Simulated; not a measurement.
Relativity in Ti

```
Ti
1.0
    -1.62582    1.62582    1.62582
     1.62582   -1.62582    1.62582
     1.62582    1.62582   -1.62582
Ti
1
Cartesian
  0.0000 0.0000 0.0000
```

The conventional cell has a = 3.252 Å, b = 3.252 Å, c = 3.252 Å, α = 90.00°, β = 90.00°, γ = 90.00°. Ti (atom 1) has 8 Ti at 2.82 Å as nearest neighbours.

Structure from Materials Project entry mp-73 (possibly hypothetical), not relaxed further.

One fixed cell is solved with r²SCAN by full-potential LAPW under different relativistic treatments. Pressure is positive in compression.

Settings: a Γ-centred 18×18×18 k mesh, Fermi–Dirac smearing of 0.05 eV, basis error target 1 meV/atom, no spin polarisation.

One of the runs gave P (GPa) = 0.10, lowest level at Γ above −25 eV, from the valence-band top or, without a gap, the Fermi level (eV) = -6.39. Which setting was it?
A. scalar-relativistic
B. non-relativistic

A. The full set:
```
            setting  P (GPa)  lowest level at Γ above −25 eV, from the valence-band top or, without a gap, the Fermi level (eV)
scalar-relativistic     0.10                                                                                              -6.39
   non-relativistic     0.29                                                                                              -6.21
```

Timing: of two timed runs behind this, the shorter needed 5.3 s of wall time and the longer 9.6 s, on one thread of Arm Neoverse V2 or Intel Xeon 6975P-C (Granite Rapids). Launch command: `dft run input.yaml --threads 1 --pin off --max-ram 2048MiB --backend cpu --events-out ev --progress --plain --runs-dir out`. The hosts were shared, and the program was a development build.
